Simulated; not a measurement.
CaF₂: ab initio molecular dynamics

Theory: DFT PBE, scalar-relativistic, plane waves, PAW. Cutoff 420 eV, shifted (0.5, 0.5, 0.5 steps) 2×2×2 k-points, Fermi–Dirac smearing of 0.1 eV. The mesh is coarse. No spin polarisation.

18 atoms, starting at 1.04 times the perfect crystal's volume (space group Fm-3m, the cell as given, not relaxed at this level); Langevin thermostat and barostat at 1200 K (friction 0.05 fs⁻¹), target pressure 2 GPa; 103 steps of 2 fs. The run is short and not equilibrated. The steps keep the starting cell's plane waves.

First frame:

```
Ca F
1.0
    -5.53438    2.76719    2.76719
    -2.76719    5.53438   -2.76719
    -5.53438   -2.76719   -2.76719
Ca F
6 12
Direct
  0.00000 0.00000 0.00000
  0.16667 0.66667 0.50000
  0.50000 0.00000 0.50000
  0.33333 0.33333 0.00000
  0.83333 0.33333 0.50000
  0.66667 0.66667 0.00000
  0.12500 0.00000 0.62500
  0.29167 0.66667 0.12500
  0.62500 0.00000 0.12500
  0.45833 0.33333 0.62500
  0.95833 0.33333 0.12500
  0.79167 0.66667 0.62500
  0.37500 0.00000 0.87500
  0.54167 0.66667 0.37500
  0.87500 0.00000 0.37500
  0.70833 0.33333 0.87500
  0.20833 0.33333 0.37500
  0.04167 0.66667 0.87500
```

```yaml
Mean_temperature_over_the_second_half: 1161 K
Mean_pressure_over_the_second_half_kinetic_part_included: 5.9 GPa
Mean_potential_energy_above_the_perfect_crystal_as_given_at_volume_ratio_1;_besides_heat_the_difference_comes_from_the_volume_4_%_larger_and_the_crystal's_own_pressure_of_2.2_GPa;_its_own_run_had_another_smearing_without_effect_beside_its_gap: 142 meV/atom
Mean_volume_over_the_second_half: 14.13 Å³/atom
Mean-square_drift_of_Ca_from_first_to_last_step_mean_shift_of_all_atoms_removed: 0.06 Å²
Mean-square_drift_of_F_from_first_to_last_step_mean_shift_of_all_atoms_removed: 0.26 Å²
```

Pair distribution functions g(r), second half of the run, up to half the cell's height:

```csv
r (Å),Ca-F,F-F
1.95,0.0,0.0
2.05,1.7,0.0
2.15,3.4,0.0
2.25,5.3,0.1
2.35,3.9,0.1
2.45,3.4,0.9
2.55,2.6,1.6
2.65,1.4,2.6
2.75,0.9,2.4
```

Along the run (potential energy from its first value; pressure with the kinetic part):

| t (fs) | T (K) | ΔE_pot (meV/atom) | P (GPa) |
| --- | --- | --- | --- |
| 0.0 | 1133 | 0.0 | 0.2 |
| 8.0 | 1038 | 16.6 | 0.7 |
| 16.0 | 807 | 50.4 | 2.0 |
| 24.0 | 802 | 68.5 | 3.5 |
| 32.0 | 1250 | 80.1 | 4.9 |
| 40.0 | 848 | 90.1 | 5.0 |
| 48.0 | 1201 | 98.3 | 5.9 |
| 56.0 | 1195 | 120.9 | 6.9 |
| 64.0 | 1031 | 146.7 | 7.6 |
| 72.0 | 1400 | 158.8 | 8.0 |
| 80.0 | 930 | 173.6 | 7.3 |
| 88.0 | 987 | 166.5 | 6.9 |
| 96.0 | 1045 | 160.1 | 6.5 |
| 104.0 | 1098 | 156.7 | 6.1 |
| 112.0 | 1156 | 148.3 | 5.5 |
| 120.0 | 1181 | 134.1 | 5.2 |
| 128.0 | 1314 | 117.9 | 5.0 |
| 136.0 | 1312 | 130.6 | 6.0 |
| 144.0 | 1134 | 155.4 | 7.2 |
| 152.0 | 1075 | 148.8 | 6.8 |
| 160.0 | 1477 | 134.6 | 7.1 |
| 168.0 | 1360 | 133.8 | 6.8 |
| 176.0 | 1067 | 143.8 | 6.5 |
| 184.0 | 746 | 153.4 | 5.9 |
| 192.0 | 892 | 157.0 | 5.0 |
| 200.0 | 1068 | 159.0 | 4.4 |

Wall time of the runs with 18 atoms in the input: PBE single point, 1.2 s; PBE dynamics run, 1.8 min. They ran on 4 threads (processor not recorded). Launch command: `dft run input.yaml --threads 4 --pin off --max-ram 5120MiB --backend cpu --events-out ev --progress --plain --runs-dir out`. The times give a sense of scale, and aren't a controlled comparison. The program was a development build.
